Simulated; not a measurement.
**CaZn$_{2}$As$_{2}$: PBE and r2SCAN**

```yaml
crystal:
  lattice:
    - [4.16020, 0.00000, 0.00000]
    - [-2.08010, 3.60284, 0.00000]
    - [0.00000, 0.00000, 7.00697]
  atoms:
    - { symbol: As, position: [0.33330, 0.66670, 0.25830] }
    - { symbol: As, position: [0.66670, 0.33330, 0.74170] }
    - { symbol: Ca, position: [0.00000, 0.00000, 0.00000] }
    - { symbol: Zn, position: [0.33330, 0.66670, 0.63030] }
    - { symbol: Zn, position: [0.66670, 0.33330, 0.36970] }
```

First run. All energies were calculated with an electronic-structure code (PBE; 420 eV; 9×9×5 Γ-centred mesh; fermi-dirac occupations of width 0.100 eV). Spin: none.

Second run. Method: r2SCAN, PAW datasets, plane waves to 500 eV, 7×7×4 Γ-centred mesh, fermi-dirac occupations of width 0.100 eV. Spin: none. Both are single points on the same atoms.

What does the second level change?

The two runs give:

```tsv
quantity	PBE	r2SCAN
gap over mesh and path (eV)	0.44	0.86
pressure (GPa)	1.1	-0.7
formation energy (eV/atom)	-0.660	-0.803
largest force (eV/Å)	0.07	0.11
Bader charge of As (e)	-1.18	-1.29
Bader charge of Ca (e)	+1.38	+1.45
Bader charge of Zn (e)	+0.48	+0.57
```

The gap opens by 0.42 eV. The second level makes the bonding more ionic: Zn goes from +0.48 to +0.57 e. At this fixed cell the pressure falls by 1.8 GPa, so the second level wants a smaller volume than the first.

Origin of the cell: a database entry at a slightly scaled volume.

Caveats: the cell is not relaxed; each run has its own k mesh, so differences hold the mesh's error too; formation energies are at zero smearing against the elements' usual phases under the same functional, gases as free molecules; pressure is positive in compression.

Timing: of two timed runs behind this (inputs of 5 atoms), the shorter needed 52 s of wall time and the longer 77 s, on one thread (processor not recorded). The program was a development build.
